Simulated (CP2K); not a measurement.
## YB2 under changes of volume

One of the cells (12.123 Å³/atom); the others are scaled copies at fixed shape and fractional positions:

```xyz
3
Lattice="3.3042 0.0000 0.0000 -1.6521 2.8615 0.0000 0.0000 0.0000 3.8465" Properties=species:S:1:pos:R:3 pbc="T T T"
Y     0.0000    0.0000    0.0000
B     1.6521    0.9538    1.9232
B     0.0000    1.9077    1.9232
```

```yaml
Program: CP2K 2026.2
Functional: PBE
Potentials_or_basis: POTENTIAL_UZH Y GTH-PBE-q11, B GTH-PBE-q3; TZVP-MOLOPT-PBE-GTH basis
Density_cutoff: 6123 eV
k_mesh: 9 × 9 × 7
Occupations: fermi-dirac, width 0.05 eV
Spin: no spin polarisation
```

```tsv
volume (Å³/atom)	energy over the lowest point (meV/atom)	pressure (GPa)
11.396	?	?
11.638	10.05	7.1
11.880	2.29	3.3
12.123	0.00	-0.2
12.365	2.67	-3.3
12.608	9.83	-6.1
12.850	21.11	-8.7
```

**Question.** What does the run at 11.396 Å³/atom give?

**Answer.** Energy over the lowest point 23.80 meV/atom; pressure 11.2 GPa.

Worked out: A Birch-Murnaghan fit of order 3 (a polynomial in V^(-2/3)) to the other rows has its minimum at 12.11 Å³/atom with B0 = V·E''(V) = 164 GPa and B' = 3.8 at fixed shape and positions, which overstates the stiffness. It gives 23.78 meV/atom at 11.396 Å³/atom, against the run's 23.80, and -dE/dV = 11.2 GPa, against 11.2.

Energies are extrapolated to zero smearing.

Caveats: the basis of atomic orbitals isn't converged, which shifts pressures, moduli and gaps.

Run times: 7 timed runs behind this (PBE single point; inputs of 3 atoms) took 2.1 to 3.3 min of wall time each (median 2.5 min), on one thread of Intel Xeon Platinum 8488C (Sapphire Rapids). Launch command: `OMP_NUM_THREADS=1 cp2k.psmp -i yb2_eos.inp -o yb2_eos.out`. The hosts were shared with other jobs.
